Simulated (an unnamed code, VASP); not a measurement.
# SiGe in VASP and in the unnamed code

The input INCAR:

```
SYSTEM = SiGe
PREC = Accurate
ENCUT = 520
EDIFF = 1E-6
ISMEAR = 0
SIGMA = 0.05
LREAL = .False.
LASPH = .True.
NELM = 100
ALGO = Normal
ISIF = 2
LWAVE = .False.
LCHARG = .False.
GGA = PS
NBANDS = 26
```

Contents of KPOINTS:

```
regular mesh
0
Gamma
  12 12 6
  0 0 0
```

File POSCAR:

```
SiGe
1.0
    3.9524370051      0.0000000000      0.0000000000
   -1.9762185025      3.4229108532      0.0000000000
    0.0000000000      0.0000000000      6.9171101031
Si Ge
2 2
Direct
    0.6666666700      0.3333333300      0.8709727333
    0.3333333300      0.6666666700      0.3821837666
    0.6666666700      0.3333333300      0.4964051464
    0.3333333300      0.6666666700      0.0004363537
```

Input for the unnamed code:

```yaml
crystal:
  lattice:
    - [3.9524370051, 0.0, 0.0]
    - [-1.9762185025, 3.4229108532, 0.0]
    - [0.0, 0.0, 6.9171101031]
  atoms:
    - { symbol: Si, position: [0.66666667, 0.33333333, 0.8709727333] }
    - { symbol: Si, position: [0.33333333, 0.66666667, 0.3821837666] }
    - { symbol: Ge, position: [0.66666667, 0.33333333, 0.4964051464] }
    - { symbol: Ge, position: [0.33333333, 0.66666667, 0.0004363537] }
basis:
  ecutwfc: 420
kpoints:
  mp_grid: { grid: [12, 12, 6] }
hamiltonian:
  xc: pbesol
scf:
  occupations: { method: gaussian, width: 0.05 }
output:
  forces: true
  stress: true
  eigenvalues: true
```

Alike in both runs: task single point; functional PBEsol; k mesh 12 × 12 × 6; occupations gaussian, width 0.05 eV; no spin polarisation.

```csv
,VASP,unnamed code
version,VASP 6.6.1,unnamed code
potentials or method,"VASP PAW PBE potentials, release 64 (Si, Ge_d)","scalar-relativistic, plane waves, PAW"
plane-wave cutoff (eV),520,420
valence electrons in the cell,36,36
```

|  | VASP | unnamed code | unnamed code less VASP |
| --- | --- | --- | --- |
| gap on the k mesh at the Fermi level (eV) | 0.23 | 0.23 | -0.005 |
| least direct gap on the mesh (eV) | 0.23 | 0.23 | -0.005 |
| pressure (GPa) | -5.7 | -5.7 | +0.01 |
| largest component of the traceless stress (GPa) | 5.75 | 5.74 | -0.013 |
| rms of the force components (eV/Å) | 0.323 | 0.324 | +0.0012 |

Atom by atom the forces differ by 0.002 eV/Å (rms over components). The functional is the same, so the differences come from potentials, cutoffs and numerics.

Caveats: the PAW data sets were made with another functional, which shifts forces and pressure a little (VASP). A k mesh can miss the band edges.

How long it took:

|  | VASP | unnamed code |
| --- | --- | --- |
| wall time | not given | 30 s |
| run on | 1 core | 1 thread |
| processor | Intel Xeon 6975P-C (Granite Rapids) | not recorded |
| launch command | `mpirun -np 1 vasp_std > vasp.out` | `dft run input.yaml --threads 1 --pin off --max-ram 1331MiB --backend cpu --events-out ev --progress --plain --runs-dir out` |

Each time is that of a single run on a shared host, so it is rough. A run may also have computed things that aren't shown. The unnamed code was a development build. These times show the scale of the cost.
